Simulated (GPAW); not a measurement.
A calculation with GPAW 26.7.0 of TiRh (ASE script, structure typed inline):

The input run.py:

```python
from ase import Atoms
from ase.dft.bandgap import bandgap
from ase.io import write
from ase.units import Bohr, GPa
from gpaw import GPAW, PW
from gpaw.elf import elf_from_dft_calculation

atoms = Atoms(['Rh', 'Ti'],
              cell=[[3.115202, 0.0, 0.0],
                    [0.0, 3.115202, 0.0],
                    [0.0, 0.0, 3.115202]],
              scaled_positions=[[0.0, 0.0, 0.0],
                                [0.5, 0.5, 0.5]],
              pbc=True)

calc = GPAW(mode=PW(600),
            xc='PBE',
            kpts={'size': (9, 9, 9), 'gamma': True},
            occupations={'name': 'fermi-dirac', 'width': 0.05},
            nbands=26,
            convergence={'density': 1e-05, 'energy': 1e-05},
            maxiter=150,
            txt='gpaw.txt')
atoms.calc = calc
energy = atoms.get_potential_energy()
forces = atoms.get_forces()
stress = atoms.get_stress()
calc.write('gs.gpw')
write('result.traj', atoms)
print(f'Energy: {energy:.6f} eV')
print('Forces (eV/A):')
print(forces.round(4))
print('Stress (GPa):', (stress / GPa).round(3))
print('Fermi level:', round(calc.get_fermi_level(), 4), 'eV')
print(f'Gap: {bandgap(calc)[0]:.4f} eV, direct: {bandgap(calc, direct=True)[0]:.4f} eV')

# fields on the real-space grid
write('density.cube', atoms, data=calc.get_pseudo_density() * Bohr**3)
write('potential.cube', atoms, data=calc.get_electrostatic_potential())
write('elf.cube', atoms, data=elf_from_dft_calculation(calc).data)
```

Potentials or basis: GPAW PAW data sets (gpaw-data 1.2.1), pw.

Command:

```console
$ OMP_NUM_THREADS=1 python run.py
```

The cell comes from a database or a generator and needn't be the stable form of this composition.

Task: Write the same calculation in another form: cli, Cartesian positions.

Result: As run:

The input TiRh.xyz:

```xyz
2
Lattice="3.1152020000 0.0000000000 0.0000000000 0.0000000000 3.1152020000 0.0000000000 0.0000000000 0.0000000000 3.1152020000" Properties=species:S:1:pos:R:3 pbc="T T T"
Rh     0.0000000000      0.0000000000      0.0000000000
Ti     1.5576010000      1.5576010000      1.5576010000
```

Potentials or basis: GPAW PAW data sets (gpaw-data 1.2.1), pw.

Run with:

```sh
$ OMP_NUM_THREADS=1 gpaw run TiRh.xyz -p 'mode=PW(600),xc=PBE,kpts={size:(9,9,9),gamma:True},occupations={name:fermi-dirac,width:0.05},nbands=26,convergence={density:1e-05,energy:1e-05},maxiter=150,txt=gpaw.txt' --properties efs -w gs.gpw
```

Both were run:

|  | ASE script, structure typed inline | cli, Cartesian positions |
| --- | --- | --- |
| Pressure | -0.2 GPa | -0.2 GPa |
| Band gap on the k mesh | none (metal or under the smearing width) | none (metal or under the smearing width) |

Keys that steer only the numerical path or the files written may differ.

Cost: two timed runs behind this (PBE single point; inputs of 2 atoms) took 22 s of wall time each, on one thread of Arm Neoverse V1. The hosts were shared with other jobs, which can slow a run.
